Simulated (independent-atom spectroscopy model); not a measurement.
Simulated survey. Each area is atoms × Dirac-Hartree-Slater cross section × dipole angular factor (unpolarised light) × TPP-2M mean free path, with flat transmission and tabulated elemental binding energies, so there are no chemical shifts. The TPP-2M gap parameter is set to 0, which shortens the paths if the solid is an insulator. Listed are full shells bound by more than 14 eV, with kinetic energy above 150 eV and area above 1 % of the strongest (a doublet is listed only if both partners pass the cuts on binding and kinetic energy, and then whole if its stronger partner passes 1 %); Auger lines and the 2s levels of N, O and F are left out, and shallow levels are bands in real solids. Conditions: photon energy 1253.6 eV, 54.7° between source and analyser; density 5.772 g/cm³.

Question: Every element of the compound shows at least one peak. Which elements are present, and in what ratio?

| binding energy (eV) | relative intensity |
| --- | --- |
| 32.1 | 9.5 |
| 33.3 | 6.6 |
| 54.6 | 31.0 |
| 55.5 | 21.3 |
| 75.1 | 23.9 |
| 77.3 | 12.4 |
| 95.6 | 12.5 |
| 122.5 | 12.5 |
| 153.2 | 3.5 |
| 160.7 | 53.1 |
| 166.5 | 27.3 |
| 229.6 | 22.7 |
| 528.2 | 58.1 |
| 537.5 | 39.6 |
| 766.4 | 22.1 |
| 812.7 | 9.7 |
| 932.7 | 100.0 |
| 940.0 | 5.6 |
| 952.3 | 49.3 |
| 1096.7 | 19.1 |

In this model the signal per atom, relative to the largest, is 1.00 for the peak at 528.2, 0.229 for the peak at 160.7, 0.574 for the peak at 932.7.

Answer: Cu₃SbSe₄. Assignments: 32.1 Sb 4d5/2, 33.3 Sb 4d3/2, 54.6 Se 3d5/2, 55.5 Se 3d3/2, 75.1 Cu 3p3/2, 77.3 Cu 3p1/2, 95.6 Sb 4p, 122.5 Cu 3s, 153.2 Sb 4s, 160.7 Se 3p3/2, 166.5 Se 3p1/2, 229.6 Se 3s, 528.2 Sb 3d5/2, 537.5 Sb 3d3/2, 766.4 Sb 3p3/2, 812.7 Sb 3p1/2, 932.7 Cu 2p3/2, 940.0 Sb 3s, 952.3 Cu 2p1/2, 1096.7 Cu 2s. Intensity over signal per atom gives Sb 58.1/1.00 ≈ 58, Se 53.1/0.229 ≈ 230, Cu 100.0/0.574 ≈ 170, in the ratio 1 : 4 : 3.
